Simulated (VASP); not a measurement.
# Nd (Fm-3m) in VASP: a series of runs, part 3 of 3

VASP 6.6.1. Earlier steps stand in the parts before.

## 5. Relaxation of the atoms, PBEsol+D4, collinear spin, ferrimagnetic start (cell strained at random at fixed volume)

Contents of INCAR:

```
SYSTEM = Nd
ALGO     = Normal         ! electronic algorithm
EDIFF    = 1E-7           ! SCF threshold, eV
EDIFFG   = -0.01          ! ionic threshold
ENCUT    = 520            ! plane-wave cutoff, eV
GGA      = PS             ! functional
IBRION   = 2              ! ionic algorithm
ISIF     = 2              ! what is computed and relaxed
ISMEAR   = 0              ! smearing method
ISPIN    = 2              ! spin polarisation
IVDW     = 13             ! dispersion correction
LASPH    = .True.         ! aspherical terms in the spheres
LCHARG   = .False.        ! write CHGCAR
LMAXMIX  = 6              ! l up to which the mixer works
LORBIT   = 11             ! projections on sites
LREAL    = .False.        ! projectors in reciprocal space
LWAVE    = .False.        ! write WAVECAR
MAGMOM   = 3 -1.5         ! initial moments
NELM     = 120            ! most SCF steps
NSW      = 40             ! ionic steps
PREC     = Accurate       ! precision mode
SIGMA    = 0.05           ! smearing width, eV
```

Contents of KPOINTS:

```
k-points
0
Gamma
  8 8 9
  0 0 0
```

Contents of POSCAR:

```
Nd
1.0
    5.2087160000      2.4410510000      2.6652580000
    2.5338830000      5.0729800000      2.6153300000
    2.6213010000      2.4785410000      5.2591400000
Nd
2
Direct
    0.0000000000      0.0000000000      0.0000000000
    0.5000000000      0.5000000000      0.5000000000
```

Potentials or basis: VASP PAW PBE potentials, release 64 (Nd_3), 4f in core.

Command:

```console
cat potpaw_PBE.64/Nd_3/POTCAR > POTCAR
mpirun -np 1 vasp_std > vasp.out
```

OUTCAR:

```text
SYSTEM = Nd
   EDIFF = 1E-7
   EDIFFG = -0.01
   ENCUT = 520
   GGA = PS
   IBRION = 2
   ISIF = 2
   ISMEAR = 0
   ISPIN = 2
   IVDW = 13
   LASPH = .True.
   LORBIT = 11
   LREAL = .False.
   NELM = 120
   NSW = 40
   PREC = Accurate

 ion  position               nearest neighbor table
   1  0.000  0.000  0.000-   2 3.59   2 3.59   2 3.65   2 3.65   2 3.75   2 3.75
   2  0.500  0.500  0.500-   1 3.59   1 3.59   1 3.65   1 3.65   1 3.75   1 3.75

  LATTYP: Found a triclinic cell.
 ALAT       =     9.7198461682
 B/A-ratio  =     1.0800403136
 C/A-ratio  =     1.5212494537
 COS(alpha) =     0.0009780922
 COS(beta)  =     0.5827336084
 COS(gamma) =     0.8118805258

  Lattice vectors:

 A1 = (  -2.4125790000,  -5.1513880000,   7.8815020000)
 A2 = (   0.1213040000,  -0.0784080000,  10.4968320000)
 A3 = (  -7.5677630000, -12.7029090000,   0.0070320000)

Analysis of symmetry for initial positions (statically):
=====================================================================
 Subroutine PRICEL returns following result:

  LATTYP: Found a triclinic cell.
 ALAT       =     8.1982006347
 B/A-ratio  =     1.1856072572
 C/A-ratio  =     0.7784803546
 COS(alpha) =     0.0011054303
 COS(beta)  =     0.6471534617
 COS(gamma) =     0.7598988643

  Lattice vectors:

 A1 = (  -0.2016020000,   7.7441130000,  -2.6830140000)
 A2 = (   2.4125790000,   5.1513880000,  -7.8815020000)
 A3 = (  -2.7015990000,   5.1871640000,   2.5546780000)

   2 primitive cells build up your supercell.

 Routine SETGRP: Setting up the symmetry group for a
 triclinic supercell.

 Subroutine GETGRP returns: Found  2 space group operations
 (whereof  2 operations were pure point group operations)
 out of a pool of  2 trial point group operations.

The static configuration has the point symmetry S_2 .

Analysis of symmetry for dynamics (positions and initial velocities):
=====================================================================
 Subroutine PRICEL returns following result:

  LATTYP: Found a triclinic cell.
 ALAT       =     8.1982006347
 B/A-ratio  =     1.1856072572
 C/A-ratio  =     0.7784803546
 COS(alpha) =     0.0011054303
 COS(beta)  =     0.6471534617
 COS(gamma) =     0.7598988643

  Lattice vectors:

 A1 = (  -0.2016020000,   7.7441130000,  -2.6830140000)
 A2 = (   2.4125790000,   5.1513880000,  -7.8815020000)
 A3 = (  -2.7015990000,   5.1871640000,   2.5546780000)

   2 primitive cells build up your supercell.

 Routine SETGRP: Setting up the symmetry group for a
 triclinic supercell.

 Subroutine GETGRP returns: Found  2 space group operations
 (whereof  2 operations were pure point group operations)
 out of a pool of  2 trial point group operations.

The dynamic configuration has the point symmetry S_2 .

Analysis of structural, dynamic, and magnetic symmetry:
=====================================================================
 Subroutine PRICEL returns:
 Original cell was already a primitive cell.

 Routine SETGRP: Setting up the symmetry group for a
 triclinic supercell.
[... 97 lines left out ...]
   ISTART =      0    job   : 0-new  1-cont  2-samecut
   ICHARG =      2    charge: 1-file 2-atom 10-const
   ISPIN  =      2    spin polarized calculation?
   LNONCOLLINEAR =      F non collinear calculations
   LSORBIT =      F    spin-orbit coupling
   LASPH  =      T    aspherical Exc in radial PAW
   ENCUT  =  520.0 eV  38.22 Ry    6.18 a.u.  11.79 11.61 11.86*2*pi/ulx,y,z
   NELM   =    120;   NELMIN=  2; NELMDL= -5     # of ELM steps
   EDIFF  = 0.1E-06   stopping-criterion for ELM
   LREAL  =      F    real-space projection
   EDIFFG = -.1E-01   stopping-criterion for IOM
   NSW    =     40    number of steps for IOM
   IBRION =      2    ionic relax: 0-MD 1-quasi-New 2-CG
   NFREE  =      1    steps in history (QN), initial steepest desc. (CG)
   ISIF   =      2    stress and relaxation
   ISYM   =      2    0-nonsym 1-usesym 2-fastsym
   POTIM  = 0.5000    time-step for ionic-motion
   TEBEG  =    0.0;   TEEND  =   0.0 temperature during run
   PSTRESS=    0.0 pullay stress
   NELECT =      22.0000    total number of electrons
   NUPDOWN=      -1.0000    fix difference up-down
   EMIN   =  10.00;   EMAX   =-10.00  energy-range for DOS
   EFERMI =   0.00;   METHOD = LEGACY
   ISMEAR =     0;   SIGMA  =   0.05  broadening in eV -4-tet -1-fermi 0-gaus
   EFERMI_NEDOS =   21; number of points for ismear=-14 and -15
   IALGO  =     38    algorithm
   IMIX   =      4    mixing-type and parameters
     AMIX     =   0.40;   BMIX     =  1.00
     AMIX_MAG =   1.60;   BMIX_MAG =  1.00
  volume/ion in A,a.u.               =      35.35       238.57
  Fermi-wavevector in a.u.,A,eV,Ry     =   1.109348  2.096364 16.744060  1.230654
  Thomas-Fermi vector in A             =   2.245887
   LORBIT       =     11    0 simple, 1 ext, 2 COOP (PROOUT), +10 PAW based schemes
   GGA     = PS    functional components
   LHFCALC =     F    Hartree Fock is set to
   AEXX    =    0.0000 exact exchange contribution
   IVDW    =    13    specifies the selected vdW correction
   LEPSILON=     F    determine dielectric tensor
   LRPA    =     F    only Hartree local field effects (RPA)
 conjugate gradient relaxation of ions
 spin polarized calculation
 Gauss-broadening in eV      SIGMA  =   0.05
  energy-cutoff  :      520.00
  volume of cell :       70.70
 maximum number of plane-waves:      1923
   NGX = 23   NGY = 23   NGZ = 23

 number of electron      22.0000000 magnetization       0.0019505

 number of electron      22.0000000 magnetization      -0.0000259

 Free energy of the ion-electron system (eV)
  ---------------------------------------------------
  ext. energy  EPLUGINS =         0.00000000
  ---------------------------------------------------
  free energy    TOTEN  =       -10.27776245 eV

  energy without entropy =      -10.27446474  energy(sigma->0) =      -10.27611360

 E-fermi :   3.2018     XC(G=0):  -9.7561

 val. band max:        3.1901318791   @ k =   0.3750  -0.3750   0.1111
 cond. band min:       3.2019873822   @ k =  -0.3750  -0.1250   0.2222
 fundamental gap:      0.0118555031
 Fermi energy:         3.2017856264

 spin component 1

 k-point     1 :       0.0000    0.0000    0.0000
  band No.  band energies     occupation
      1     -34.6926      1.00000
      2     -34.5638      1.00000
      3     -16.3416      1.00000
      4     -15.4537      1.00000
      5     -15.4380      1.00000
      6     -15.3399      1.00000
[... 435 lines left out ...]
      5     -15.7631      1.00000
      6     -15.6153      1.00000
[... 8 lines left out ...]
     15       5.2368      0.00000
     16       6.6569      0.00000

 [... further k-points ...]

 spin component 2

 k-point     1 :       0.0000    0.0000    0.0000
  band No.  band energies     occupation
      1     -34.6926      1.00000
      2     -34.5638      1.00000
      3     -16.3416      1.00000
      4     -15.4537      1.00000
      5     -15.4380      1.00000
      6     -15.3399      1.00000
[... 435 lines left out ...]
      5     -15.7631      1.00000
      6     -15.6153      1.00000
[... 8 lines left out ...]
     15       5.2368      0.00000
     16       6.6569      0.00000

 [... further k-points ...]

------------------------ aborting loop because EDIFF is reached ----------------------------------------

  DFT-D4 for vdW energy calculation

  Edisp (eV):   -0.29496

  FORCE on cell =-STRESS in cart. coord.  units (eV):
  Direction    XX          YY          ZZ          XY          YZ          ZX
  --------------------------------------------------------------------------------------
  -------------------------------------------------------------------------------------
  Total      -1.31653    -1.10381    -1.26457     0.42897     0.18917    -0.28107
  in kB     -29.83299   -25.01277   -28.65569     9.72063     4.28670    -6.36912
  external pressure =      -27.83 kB  Pullay stress =        0.00 kB

 VOLUME and BASIS-vectors are now :
 -----------------------------------------------------------------------------
  energy-cutoff  :      520.00
  volume of cell :       70.70
      direct lattice vectors                 reciprocal lattice vectors
     5.208716000  2.441051000  2.665258000     0.285660469 -0.091515153 -0.099251591
     2.533883000  5.072980000  2.615330000    -0.088140508  0.288625140 -0.092092327
     2.621301000  2.478541000  5.259140000    -0.100937099 -0.097152480  0.286241272

 POSITION                                       TOTAL-FORCE (eV/Angst)
 -----------------------------------------------------------------------------------
      0.00000      0.00000      0.00000         0.000000      0.000000      0.000000
      5.18195      4.99629      5.26986        -0.000000     -0.000000      0.000000
 -----------------------------------------------------------------------------------
    total drift:                               -0.000000     -0.000000     -0.000000

  FREE ENERGIE OF THE ION-ELECTRON SYSTEM (eV)
  ---------------------------------------------------
  free  energy   TOTEN  =       -10.5727269920 eV

  energy  without entropy=      -10.5694292837  energy(sigma->0) =      -10.57107814

 reached required accuracy - stopping structural energy minimisation

 total charge

# of ion       s       p       d       tot
------------------------------------------
    1        2.160   5.770   0.956   8.885
    2        2.160   5.770   0.956   8.885
--------------------------------------------------
tot          4.319  11.540   1.911  17.770

 magnetization (x)

# of ion       s       p       d       tot
------------------------------------------
    1       -0.000  -0.000  -0.000  -0.000
    2        0.000  -0.000   0.000   0.000
--------------------------------------------------
tot         -0.000  -0.000  -0.000  -0.000
```

It took 18 min on 1 thread of Intel Xeon Platinum 8559C (Emerald Rapids), shared host; peak memory 0.73 GiB.

Results:

```yaml
Free_energy: -10.5727 eV
Pressure_after_relaxing: -2.8 GPa
Band_gap_on_the_k_mesh: none (metal or under the smearing width)
Net_moment: 0.00 μB per cell
Valence_electrons_inside_the_program's_atomic_spheres: Nd 8.88
Dispersion_energy_per_atom: -0.147 eV
```

Final structure:
```yaml
crystal:
  lattice:
    - [5.20872, 2.44105, 2.66526]
    - [2.53388, 5.07298, 2.61533]
    - [2.62130, 2.47854, 5.25914]
  atoms:
    - { symbol: Nd, position: [0.00000, 0.00000, 0.00000] }
    - { symbol: Nd, position: [0.50000, 0.50000, 0.50000] }
```

Caveat: the magnetic or orbital state may not be the lowest; the relaxation stopped at its first step, so nothing moved; the PAW data sets were made with another functional, which shifts forces and pressure a little; spin-orbit coupling is left out, which moves the levels of the heavy elements; the 4f electrons are frozen in the core as for a trivalent ion, so they carry no moment and show no levels; pairwise dispersion overbinds metals, which lowers pressure and volume.

## 6. Summary

| task | level | potentials or basis | spin | cell | k mesh | cutoff (eV) | smearing | supercell matrix | gap on the mesh (eV) | pressure (GPa) | moment (μB) |
| --- | --- | --- | --- | --- | --- | --- | --- | --- | --- | --- | --- |
| single point | RPBE | VASP PAW PBE potentials, release 64 (Nd_3), 4f in core | collinear, ferromagnetic start | as given | 9 × 9 × 9 | 600 | gaussian 0.1 eV | - | none | 1.6 | 0.00 |
| single point | PBE | VASP PAW PBE potentials, release 64 (Nd) | collinear, ferromagnetic start | as given | 9 × 9 × 9 | 520 | fermi-dirac 0.05 eV | - | none | -0.3 | 4.18 |
| single point | PBE | VASP PAW PBE potentials, release 64 (Nd_3), 4f in core | collinear, ferromagnetic start | as given | 9 × 9 × 9 | 600 | gaussian 0.05 eV | - | none | 0.1 | 0.00 |
| relaxation of the atoms | PBEsol+D4 | VASP PAW PBE potentials, release 64 (Nd_3), 4f in core | collinear, ferrimagnetic start | atoms relaxed from: cell strained at random at fixed volume | 8 × 8 × 9 | 520 | gaussian 0.05 eV | [0, 1, 1, 1, 0, 1, 1, 1, 0] | none | -2.8 | 0.00 |

Caveats: the magnetic or orbital state may not be the lowest; spin-orbit coupling is left out, which moves the levels of the heavy elements; the 4f electrons are frozen in the core as for a trivalent ion, so they carry no moment and show no levels (some runs); the PAW data sets were made with another functional, which shifts forces and pressure a little (some runs); ASE's xc='lda' writes no GGA tag, so the PBE potentials set the functional and the run is PBE (some runs); the relaxation stopped at its first step, so nothing moved (some runs); pairwise dispersion overbinds metals, which lowers pressure and volume (some runs).

Absolute energies hang on the potentials; compare differences alone.
